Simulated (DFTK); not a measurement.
# InAs (P6_3mc) in DFTK: reference runs

Reference runs on InAs: the cell as given.

Program: DFTK 0.8.2. These are calculated values, not measurements. Logs are shortened: lines on timing, memory, paths and dates and some standing lists are left out, and cuts for length are marked.

## Step 1: The structure

It takes space group P6_3mc (No. 186, hexagonal). Conventional cell: a = 4.311 Å, b = 4.311 Å, c = 7.089 Å, α = 90.00°, β = 90.00°, γ = 120.00°. In (site symmetry 3m) has 4 As at 2.64 to 2.65 Å as nearest neighbours. Around As (site symmetry 3m) lie 4 In at 2.64 to 2.65 Å.

Measurements of this composition are mostly on another form, of space group No. 216.

## Step 2: Single point, PBE

Input file run.jl:

```julia
using DFTK
using PseudoPotentialData
using Unitful, UnitfulAtomic
using LinearAlgebra, Printf
include("save.jl")
disable_threading()

# lattice vectors are the columns
lattice = austrip(1u"Å") * [  4.3113997005  -2.1556998503            0.0;
                      0.0   3.7337816665            0.0;
                      0.0            0.0     7.08878558]
symbols   = [:In, :In, :As, :As]
positions = [[0.3333333333, 0.6666666667, 0.00058814],
             [0.6666666667, 0.3333333333, 0.50058814],
             [0.3333333333, 0.6666666667, 0.37491186],
             [0.6666666667, 0.3333333333, 0.87491186]]
pseudopotentials = PseudoFamily("dojo.nc.sr.pbe.v0_4_1.standard.upf")
elements = Dict(s => ElementPsp(s, pseudopotentials) for s in unique(symbols))
atoms    = [elements[s] for s in symbols]

build_model(lattice, positions; symmetries=true) =
    model_DFT(lattice, atoms, positions;
              functionals=PBE(),
              temperature=austrip(0.05u"eV"),
              smearing=Smearing.FermiDirac(),
              symmetries)
Ecut  = 42.0  # hartree
kgrid = [7, 7, 4]
tol   = 1e-6
to_GPa = ustrip(uconvert(u"GPa", 1u"hartree/bohr^3"))

model = build_model(lattice, positions)
basis = PlaneWaveBasis(model; Ecut, kgrid)
display(basis)
scfres = self_consistent_field(basis;
                               tol,
                               nbandsalg=AdaptiveBands(model; n_bands_converge=35))
display(scfres.energies)
@printf "Fermi level: %.6f eV\n" ustrip(auconvert(u"eV", something(scfres.εF, NaN)))
forces = compute_forces_cart(scfres)
println("Forces (eV/Å)")
for (s, f) in zip(symbols, forces)
    @printf "%-3s %12.6f %12.6f %12.6f\n" s ustrip.(auconvert.(u"eV/Å", f))...
end
stress = compute_stresses_cart(scfres)
println("Stress (GPa)")
display(round.(stress * to_GPa; digits=4))
println("Levels at the first k-point (eV): ", round.(ustrip.(auconvert.(u"eV", scfres.eigenvalues[1][1:scfres.n_bands_converge])); digits=4))
save_scf!(scfres; forces, stress)
```

Potentials or basis: dojo.nc.sr.pbe.v0_4_1.standard.upf (PBE).

Started as:

```console
$ julia --threads=1 run.jl  # save.jl only writes the numbers to a file and isn't shown; printed stress counts tension as positive; times include loading and compiling
```

What it wrote:

```text
PlaneWaveBasis discretization:

    Ecut                 : 42.0 Ha
    fft_size             : (50, 50, 90), 225000 total points
    kgrid                : MonkhorstPack([7, 7, 4])
    num.   red. kpoints  : 196
    num. irred. kpoints  : 32

    Discretized Model(gga_x_pbe+gga_c_pbe, 3D):
        lattice (in Bohr)    : [8.14736   , -4.07368  , 0         ]
                               [0         , 7.05582   , 0         ]
                               [0         , 0         , 13.3959   ]
        unit cell volume     : 770.08 Bohr³

        atoms                : As₂In₂
        pseudopot. family    : PseudoFamily("dojo.nc.sr.pbe.v0_4_1.standard.upf")

        num. electrons       : 56
        spin polarization    : none
        temperature          : 0.0018375 Ha
        smearing             : DFTK.Smearing.FermiDirac()

        terms                : Kinetic()
                               AtomicLocal()
                               AtomicNonlocal()
                               Ewald(nothing)
                               PspCorrection()
                               Hartree()
                               Xc(gga_x_pbe, gga_c_pbe)
                               Entropy()
n     Energy            log10(ΔE)   log10(Δρ)   Diag   Δtime
---   ---------------   ---------   ---------   ----   ------
  1   -345.0487009269                   -0.84    5.3    45.0s
  2   -345.0694781298       -1.68       -1.33    1.1    18.8s
  3   -345.0714808129       -2.70       -1.68    3.2    27.5s
  4   -345.0715353915       -4.26       -2.32    1.0    17.8s
  5   -345.0715451223       -5.01       -2.74    3.2    20.5s
  6   -345.0715475891       -5.61       -3.07    2.5    24.5s
  7   -345.0715480366       -6.35       -3.46    1.7    19.5s
  8   -345.0715481338       -7.01       -4.36    2.6    22.8s
  9   -345.0715481417       -8.10       -4.55    3.7    31.2s
 10   -345.0715481421       -9.44       -4.99    1.2    18.0s
 11   -345.0715481421      -10.39       -5.33    2.8    22.4s
 12   -345.0715481422      -10.64       -5.71    2.2    22.8s
 13   -345.0715481422      -11.54       -6.16    2.0    23.5s
Energy breakdown (in Ha):
    Kinetic             236.1266203
    AtomicLocal         -290.2266175
    AtomicNonlocal      -134.2186014
    Ewald               -183.2526082
    PspCorrection       7.8880129
    Hartree             106.2375124
    Xc                  -87.6258223
    Entropy             -0.0000444

    total               -345.071548142160
Fermi level: 3.914642 eV
Forces (eV/Å)
In      0.000002     0.000001     0.009246
In     -0.000000     0.000002     0.009246
As      0.000003     0.000002    -0.009352
As     -0.000000     0.000004    -0.009352
Stress (GPa)
3×3 StaticArraysCore.SMatrix{3, 3, Float64, 9} with indices SOneTo(3)×SOneTo(3):
 -2.046  -0.0     0.0
  0.0    -2.046  -0.0
  0.0     0.0    -1.9713
Levels at the first k-point (eV): [-31.1556, -31.1556, -31.1531, -31.1531, -31.153, -31.153, -31.1463, -31.1463, -31.146, -31.146, -10.6381, -10.5317, -10.5285, -10.5285, -10.5109, -10.5109, -10.4321, -10.4321, -10.4117, -10.4117, -7.8283, -6.4626, -1.7683, 2.8877, 2.8877, 3.5411, 3.797, 3.8922, 3.8922, 4.5642, 7.6402, 7.6402, 7.9307, 9.1719, 9.1719]
```

Wall time 8.6 min (1 thread of Intel Xeon Platinum 8559C (Emerald Rapids), shared host); peak memory 3.3 GiB.

Results:

```yaml
Free_energy: -9389.8752 eV
Pressure: 2.0 GPa
Largest_force: 0.009 eV/Å
Band_gap_on_the_k_mesh: none (metal or under the smearing width)
```

Forces in eV/Å, atoms in the order of the input:
```
In   0.000  0.000  0.009
In   0.000  0.000  0.009
As   0.000  0.000 -0.009
As   0.000  0.000 -0.009
```

Levels at points of the mesh, in eV from the Fermi level:
```csv
k point,band 25,band 26,band 27,band 28,band 29,band 30,band 31,band 32
"(0.00, 0.00, 0.00)",-1.03,-0.37,-0.12,-0.02,-0.02,0.65,3.73,3.73
"(0.00, 0.00, -0.50)",-0.58,-0.58,-0.58,-0.58,1.19,1.19,4.36,4.36
```

Caveat: this crystal is a semiconductor, whose small gap the functional closes, so the metal is an error of the method.
